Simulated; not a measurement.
# MoPt: convergence with ecutrho ratio

Crystal: MoPt.

```xyz
2
Lattice="2.8215 0.0000 0.0000 -1.4107 2.4435 0.0000 0.0000 0.0000 4.5271" Properties=species:S:1:pos:R:3 pbc="T T T"
Pt    0.0000    1.6290    2.2635
Mo    1.4107    0.8145    0.0000
```

The cell comes from a database or a generator and needn't be the stable form of this composition.

| Property | Result |
| --- | --- |
| Program | unnamed code |
| Task | convergence study |
| Functional | LDA |
| Potentials or basis | built-in PAW |
| Cutoff | 420 eV |
| Density cutoff | 1680 eV |
| k mesh | 9 × 9 × 5 |
| Occupations | cold, width 0.05 eV |
| Spin | no spin polarisation |

These are the settings of the first run; the series varies ecutrho ratio, with any setting tied to it.

Hardware: 2 threads of Arm Neoverse V2, on a shared host.

```
ecutrho ratio  energy less the tightest run, at zero smearing (meV/atom)  SCF cycles  CPU time (s)  peak memory (GiB)
            4                                                       0.00           6           1.6               0.29
            5                                                       0.00           6           1.6                0.3
            6                                                       0.00           6           1.6                0.3
            8                                                       0.00           6           1.7               0.31
           10                                                       0.00           6           1.7               0.31
           12                                                       0.00           6           1.7               0.32
```

Against the tightest run, the energy stays within 1 meV/atom from 4 on. The tightest run that finished is the yardstick and may itself not be fully converged.

 Spin-orbit coupling is left out, which matters for the levels of Pt.
